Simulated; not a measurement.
**Sn2Ir: the effect of functional**

Crystal: Sn2Ir.

```xyz
3
Lattice="0.0000 3.1262 3.1262 3.1262 0.0000 3.1262 3.1262 3.1262 0.0000" Properties=species:S:1:pos:R:3 pbc="T T T"
Ir    0.0000    0.0000    0.0000
Sn    4.6893    4.6893    4.6893
Sn    1.5631    1.5631    1.5631
```

The cell isn't the ideal one: volume scaled by 0.96.

Alike in all runs:

| Item | Value |
| --- | --- |
| Program | unnamed code |
| Task | single point |
| Potentials or basis | all-electron LAPW, scalar-relativistic |
| Cutoff | 261 eV (chosen from the basis error) |
| Basis error allowed | 0.002 eV/atom |
| k mesh | 7 × 7 × 7 |
| Occupations | fermi-dirac, width 0.05 eV |
| Spin | no spin polarisation |

```csv
functional,pressure (GPa)
LDA,3.1
PBEsol,6.2
r2SCAN,?
```

**Question.** What does the run with functional r2SCAN give?

**Answer.** Pressure 8.0 GPa.

Wall time of the runs with 3 atoms in the input: LDA single point, 7.2 s; PBEsol single point, 7.6 s; r2SCAN single point, 11 s. They ran on 2 threads of Arm Neoverse V2. Each time covers all that its run computed. The hosts were shared with other jobs. The program was a development build.
